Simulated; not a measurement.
Crystal: BaHCl.

```
Ba Cl H
1.0
     4.40800    0.00000    0.00000
     0.00000    4.40800    0.00000
     0.00000    0.00000    7.20200
Ba Cl H
2 2 2
Direct
  0.50000 0.00000 0.78500
  0.00000 0.50000 0.21500
  0.50000 0.00000 0.35000
  0.00000 0.50000 0.65000
  0.50000 0.50000 0.00000
  0.00000 0.00000 0.00000
```

Base run:

```yaml
Program: an electronic-structure code
Functional: PBEsol
Potentials_or_basis: all-electron LAPW, scalar-relativistic
Cutoff: 147 eV
Density_cutoff: 588 eV
Basis_error_allowed: 0.001 eV/atom
k_mesh: 6 × 6 × 4
Occupations: fermi-dirac, width 0.05 eV
Spin: no spin polarisation
```

Its results: band gap on the k mesh 3.11 eV, direct; pressure -1.6 GPa; largest force 0.283 eV/Å.

**Question.** After a change of settings the same cell gave: band gap on the k mesh 2.99 eV, direct; pressure -3.1 GPa; largest force 0.214 eV/Å. Which change was it?
A. basis error allowed from 0.001 eV/atom to 0.002 eV/atom
B. functional from PBEsol to LDA; basis error allowed from 0.001 eV/atom to 0.002 eV/atom
C. functional from PBEsol to r2SCAN; basis error allowed from 0.001 eV/atom to 0.002 eV/atom

**Answer.** B.

Caveats: spin-orbit coupling is left out, which moves the levels of the heavy elements.

Not every run made on this cell is shown here.

Wall times with 6 atoms in the input: PBEsol single point, 7.7 s; LDA band structure, 20 s; PBEsol band structure, 22 s; r2SCAN band structure, 24 s. They ran on 4 threads of Intel Xeon Platinum 8375C (Ice Lake) or Intel Xeon at 2.5 GHz (Skylake/Cascade Lake). This isn't a like-for-like benchmark. The hosts were shared, so the times are rough. The program was a development build.
